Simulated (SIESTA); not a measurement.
Ag:

```
CELL_PARAMETERS angstrom
4.08550 0.00000 0.00000
0.00000 4.08550 0.00000
0.00000 0.00000 4.08550
ATOMIC_POSITIONS crystal
Ag 0.00000 0.00000 0.00000
Ag 0.00000 0.50000 0.50000
Ag 0.50000 0.00000 0.50000
Ag 0.50000 0.50000 0.00000
```

| Item | Value |
| --- | --- |
| Program | SIESTA 5.4.2 |
| Task | relaxation of cell and atoms |
| Functional | vdW-DF2 |
| Potentials or basis | PseudoDojo 0.4 standard (PBE files) |
| Basis | DZP (energy shift 0.003 Ry; two zetas on semicore shells) |
| Grid cutoff | 800 Ry |
| Energy shift | 0.003 Ry |
| k mesh | 5 × 5 × 5 |
| Occupations | fermi-dirac, width 0.05 eV |
| Spin | no spin polarisation |

At the start: pressure 17.6 GPa; volume 17.05 Å³/atom.

Q: How do energy, volume and symmetry change on relaxing?

A: Over 5 steps the energy falls by 133.7 meV/atom and the volume is 19.92 Å³/atom (+16.8 %); space group Fm-3m (No. 225, to 0.05 Å).

Step by step:
```
step  energy change (eV)  largest force (eV/Å)  pressure (GPa)  volume (Å³)
   1              0.0000                0.0000           17.55        68.19
   2             -0.1371                0.0000           14.46        69.57
   3             -0.5159                0.0000            2.43        77.29
   4             -0.5339                0.0000            0.48        79.18
   5             -0.5350                0.0000            0.00        79.67
```

Final structure:
```xyz
4
Lattice="4.3029 0.0000 0.0000 0.0000 4.3029 0.0000 0.0000 0.0000 4.3029" Properties=species:S:1:pos:R:3 pbc="T T T"
Ag    0.0000    0.0000    0.0000
Ag    0.0000    2.1515    2.1515
Ag    2.1515    0.0000    2.1515
Ag    2.1515    2.1515    0.0000
```

Caveat: short orbitals over semicore shells can move pressures by several GPa; the volume moved by over 15 %; the potentials were made for another functional, which shifts forces and pressure; the basis of atomic orbitals isn't converged, which shifts pressures, moduli and gaps.

The vdW-DF2 cell relaxation behind this (4 atoms in its input) needed 11 min of wall time on one thread of Intel Xeon Platinum 8259CL (Skylake/Cascade Lake). The host was shared, so the time is rough.
